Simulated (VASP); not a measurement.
**ErC2: single point with PBEsol**

Crystal: ErC2.

```
Er C
1.0
    -1.81286    1.81286    3.07409
     1.81286   -1.81286    3.07409
     1.81286    1.81286   -3.07409
Er C
1 2
Direct
  0.00000 0.00000 0.00000
  0.39385 0.39385 0.00000
  0.60615 0.60615 0.00000
```

The cell comes from a database or a generator and needn't be the stable form of this composition.

* Program: VASP 6.6.1
* Task: single point
* Functional: PBEsol
* Potentials or basis: VASP PAW PBE potentials, release 64 (Er_3, C), 4f in core
* Cutoff: 520 eV
* k mesh: 10 × 10 × 10
* Occupations: gaussian, width 0.05 eV
* Spin: collinear spin, ferromagnetic start
* Starting moments: [3.0, 0.0, 0.0] μB
* Further INCAR settings: ALGO = Normal; EDIFF = 1e-06; NBANDS = 20

The pressure is -4.8 GPa. The largest force is 0.030 eV/Å, the band gap on the k mesh is none (metal or under the smearing width) and the net moment is 0.00 μB per cell. The valence electrons inside the program's atomic spheres are Er 8.49; C 2.49.

Forces in eV/Å, atoms in the order of the input:
```
Er   0.000  0.000  0.000
C    0.000  0.000 -0.030
C    0.000  0.000  0.030
```

Levels at points of the mesh, in eV from the Fermi level:
Spin up:
```csv
k point,band 6,band 7,band 8,band 9,band 10,band 11,band 12,band 13
"(0.00, 0.00, 0.00)",-4.67,-3.18,-3.18,-0.55,-0.55,0.47,2.56,3.35
"(0.50, 0.00, 0.00)",-5.56,-4.93,-3.19,2.04,3.01,3.59,4.08,4.15
"(0.50, 0.50, 0.00)",-5.19,-4.10,-3.79,-3.00,2.68,4.76,6.00,6.06
"(0.50, 0.50, 0.50)",-3.93,-3.93,-2.69,-0.90,3.49,4.07,4.15,4.15
```
Spin down:
| k point | band 7 | band 8 | band 9 | band 10 | band 11 | band 12 |
| --- | --- | --- | --- | --- | --- | --- |
| (0.00, 0.00, 0.00) | -3.18 | -3.18 | -0.55 | -0.55 | 0.47 | 2.56 |
| (0.50, 0.00, 0.00) | -4.94 | -3.19 | 2.04 | 3.01 | 3.59 | 4.08 |
| (0.50, 0.50, 0.00) | -4.10 | -3.79 | -3.00 | 2.68 | 4.76 | 6.00 |
| (0.50, 0.50, 0.50) | -3.93 | -2.69 | -0.90 | 3.49 | 4.07 | 4.15 |

Wall time 2.9 min on 1 thread of Intel(R) Xeon(R) Platinum 8559C (Emerald Rapids) (shared host), peak memory 0.27 GiB.

Caveat: the magnetic or orbital state may not be the lowest; the PAW data sets were made with another functional, which shifts forces and pressure a little; spin-orbit coupling is left out, which moves the levels of the heavy elements; the 4f electrons are frozen in the core as for a trivalent ion, so they carry no moment and show no levels. The state reached can hang on the start; a lower one may exist.
